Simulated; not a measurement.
## Sc: the effect of target pressure

Crystal: Sc.

```
Sc
1.0
     0.00000    2.26000    2.26000
     2.26000    0.00000    2.26000
     2.26000    2.26000    0.00000
Sc
1
Cartesian
  0.0000 0.0000 0.0000
```

This isn't the form of Sc at room conditions, which is hcp.

Alike in all runs:

* Program: an electronic-structure code
* Task: relaxation of cell and atoms
* Functional: PBEsol
* Potentials or basis: built-in PAW
* Cutoff: 420 eV (not typed: the program's choice for these potentials)
* k mesh: 10 × 10 × 10
* Occupations: fermi-dirac, width 0.05 eV
* Spin: no spin polarisation

Each run relaxes the cell or the atoms first.

```tsv
target pressure	relaxed volume (Å³/atom)
0 GPa	23.61
2 GPa	22.80
5 GPa	21.76
10 GPa	20.35
20 GPa	?
30 GPa	16.87
```

Q: What does the run with target pressure 20 GPa give?

A: Relaxed volume 18.31 Å³/atom.

Worked out: In Murnaghan's law V^(-B') rises as a straight line in P. The other rows fit best with B' = 2.7, V0 = 23.61 Å³/atom and B0 = 55 GPa, which gives 18.31 Å³/atom at 20 GPa, against the run's 18.31.

Caveats: the plane-wave basis is chosen anew once the cell has moved, so the energies of steps on either side of that aren't comparable; the PAW data sets come from PBE, with cores solved anew for the run's functional, which leaves a small shift of forces and pressure; the volume moved by over 15 % (some runs).

Cost: 6 timed runs behind this (PBEsol cell relaxation) needed 2.1 to 3.1 s of wall time each (median 2.6 s), on 2 threads of Arm Neoverse V1. Launch command: `dft run input.yaml --threads 2 --pin off --max-ram 5632MiB --backend cpu --events-out ev --progress --plain --runs-dir out`. The hosts were shared, and the program was a development build.
